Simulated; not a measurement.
**SiC: Fermi surface or band edges**

Aim: solve SiC self-consistently, get levels and band slopes on a dense mesh, and map the Fermi surface or, if there is a gap, the valleys at its edges.

Computed with an electronic-structure code (DFT PBE, scalar-relativistic, plane waves, PAW; levels and slopes on a dense k mesh at the converged density, unless a step's input says otherwise).

### Step 1. The starting structure

The structure is hexagonal, space group P6_3mc (No. 186). The conventional cell has a = 3.076 Å, b = 3.076 Å, c = 10.071 Å, α = 90.00°, β = 90.00°, γ = 120.00°. Around Si (site symmetry 3m) lie 4 C at 1.88 to 1.89 Å. C (site symmetry 3m) has 4 Si at 1.88 to 1.89 Å as nearest neighbours.

Coordinates:

```xyz
8
Lattice="3.0757 0.0000 0.0000 -1.5378 2.6636 0.0000 0.0000 0.0000 10.0706" Properties=species:S:1:pos:R:3 pbc="T T T"
Si    1.5378    0.8879    9.4447
Si    0.0000    1.7758    4.4094
Si    0.0000    0.0000    6.9275
Si    0.0000    0.0000    1.8922
C     1.5378    0.8879    7.5510
C     0.0000    1.7758    2.5157
C     0.0000    0.0000    5.0400
C     0.0000    0.0000    0.0046
```

The structure comes from the Materials Project (structure only) and is not relaxed.

### Step 2. Self-consistency and the dense mesh

The input, input.yaml:

```yaml
crystal:
  lattice:
    - [3.07569415, 0.0, 0.0]
    - [-1.53784707, 2.66362927, 0.0]
    - [0.0, 0.0, 10.07064648]
  atoms:
    - { symbol: Si, position: [0.66666667, 0.33333333, 0.93784198] }
    - { symbol: Si, position: [0.33333333, 0.66666667, 0.43784198] }
    - { symbol: Si, position: [0.0, 0.0, 0.68789438] }
    - { symbol: Si, position: [0.0, 0.0, 0.18789438] }
    - { symbol: C, position: [0.66666667, 0.33333333, 0.74980259] }
    - { symbol: C, position: [0.33333333, 0.66666667, 0.24980259] }
    - { symbol: C, position: [0.0, 0.0, 0.50046005] }
    - { symbol: C, position: [0.0, 0.0, 0.00046005] }
basis:
  ecutwfc: 420
kpoints:
  mp_grid: { grid: [18, 18, 4] }
hamiltonian:
  xc: pbe
scf:
  occupations: { method: gaussian, width: 0.05 }
output:
  forces: true
  eigenvalues: true
  eigenstates:
    nscf_kmesh: { grid: [42, 42, 12] }
    top_band: c6
    de_dk: true
    localisation: true
  stress: true
checkpoint:
  write: ck
  compress: false
  write_wavefunctions: false
  write_every: 100000
```

Started as:

```bash
$ dft run input.yaml --threads 2 --pin off --max-ram 5120MiB --backend cpu --events-out ev --progress --plain --runs-dir out
```

What does the calculation give? Wanted: gap; valence top; conduction bottom.

As calculated:

| quantity | value |
| --- | --- |
| gap | 2.23 eV, indirect |
| valence top | one maximum at Γ, two bands meeting there, with masses along x of 0.31 and 3.59 mₑ |
| conduction bottom | three equivalent minima at M, principal masses 0.28, 0.31 and 0.56 mₑ |

The gap is indirect, 2.23 eV at this level of theory. A measured gap of SiC is 3.02 eV (quoted in “Silicon carbide diodes for neutron detection”, 2020, arxiv:2009.14696); the calculated 2.23 eV misses it by -0.79 eV. 3 values of this kind are on record in papers (3.02 to 3.33 eV); this one was drawn at random among those near their median. The measured c of this compound is far from this cell's, so the row may belong to another stacking. The geometry is not relaxed, and temperature is missing. Spin-orbit coupling, left out here, would split the bands that meet at an edge and change their masses.

These are semilocal Kohn-Sham gaps, which aren't the measured quantity. Such gaps usually fall short of the measured ones.

**Sources of the measured values.**

The hexagonal space group P6₃mc covers several stackings of SiC, so each value below belongs to the polytype named.

For 6H at 292 K, polarised infrared reflectance puts the E1(TO) mode at 797.5 cm⁻¹ and the LO mode for E ⊥ c at a wavelength of 10.26 µm [2]. The TO value is a one-oscillator fit to a gray crystal, with reflectance scaled to a 97% maximum; the colour is linked to impurities that should not affect the main band [2].

For E ∥ c, A1(TO) is fitted at 787.8 cm⁻¹; its position is hard to constrain but clearly below that for E ⊥ c [2]. The corresponding A1(LO) is 966.9 cm⁻¹ with one oscillator and 968.9 cm⁻¹ with four [2]. Compiled 6H dielectric constants along c are 10.03 (static) and 6.70 (high-frequency) [3]. Their ratio, about 1.5, matches the squared LO/TO frequency ratio; this is a consistency check rather than independent support, since static constants of SiC are commonly derived from phonon frequencies by this very relation.

The four-oscillator fit adds weak features at 836.0 (broad), 883.7 and 888.5 cm⁻¹; the source suggests that impurities are connected with the strength of the folded modes [2]. A synthetic moissanite gem shows a further weak mode at 970.0 cm⁻¹ for E ⊥ c, which the source finds consistent with zone folding [2].

Hard X-ray photoemission from n-type 4H wafers, through about 10 nm of annealed SiO₂ on the Si face, gives C 1s at 282.7 eV, alike for four annealing atmospheres [6]. For the N₂-annealed sample, Si 1s lies at 1840.5 ± 0.1 eV, and Si 2s at 151.8 and 151.9 ± 0.1 eV with 6 and 4 keV photons [6]. These energies depend on the Fermi level, so splittings compare better with theory than absolute positions.

Compiled 6H bond lengths are 1.886 Å (three bonds) and 1.894 Å (along the stacking axis) [7]. Compiled cyclotron-resonance masses for 6H are 0.66 ± 0.02 (perpendicular) and 1.85 ± 0.03 m₀ (parallel) for holes, and 0.48 ± 0.02 m₀ for electrons (perpendicular) [8].

The compiled 6H indirect gap, 3.02 eV, is labelled room temperature [4] but matches the known low-temperature excitonic gap. Zero-point motion and exciton binding both place such an edge below a static quasiparticle gap.

Raman lines of a natural 6H grain from siliceous breccia include A1(LO) at 963.0 ± 0.3 cm⁻¹, below both infrared results, and E2(TO) at 762.0 and 783.0 ± 0.3 cm⁻¹ [1]. The E2 lines are unusual, lying some 5 cm⁻¹ below their customary positions.

Several compiled values are doubtful. The 4H c axis of 10.053 Å [3] is roughly 0.3% short. The 6H expansion along a, 4.3 × 10⁻⁶ /K [5], is too high for room temperature, where about 3 × 10⁻⁶ /K is usual. The 4H exciton binding energy of 35 meV [9] compares with a usual 20 meV. The 6H "optical phonon energy" of 0.104 eV [10] falls between the zone-centre TO and LO energies and represents neither.

Sources

[1] "Insight into the structural, elastic and electronic properties of a new orthorhombic 6O-SiC polytype" (2020, doi:10.1038/s41598-020-64415-4)
[2] "Optical properties of silicon carbide for astrophysical applications I. New laboratory infrared reflectance spectra and optical constants" (2008, arXiv:0803.1210)
[3] a printed reference work, on basic parameters of silicon carbide polytypes
[4] a printed reference work, on semiconductor band gaps, excitons and lattice parameters
[5] a printed reference work, on material properties of III-nitride semiconductors and SiC
[6] "Effects of nitridation on SiC/SiO$_2$ structures studied by hard X-ray photoelectron spectroscopy" (2019, arXiv:1912.06592)
[7] a printed reference work, on structural, mechanical and thermal properties of silicon carbide polytypes
[8] a printed reference work, on effective masses and transport in group IV semiconductors
[9] a printed reference work, on zinc oxide ultraviolet photodetectors and wide-gap semiconductors
[10] a printed reference work, on MESFET devices and semiconductor material properties

From “Silicon carbide diodes for neutron detection”, 2020, arxiv:2009.14696, for a bulk crystal of SiC: band gap 3.02 eV.

Run time: the run behind this (8 atoms in its input) took 29 s (wall time) on 2 threads of AMD EPYC 9R45 (Zen 5), with a peak memory of 1.2 GiB. The host was shared, and the program was a development build.
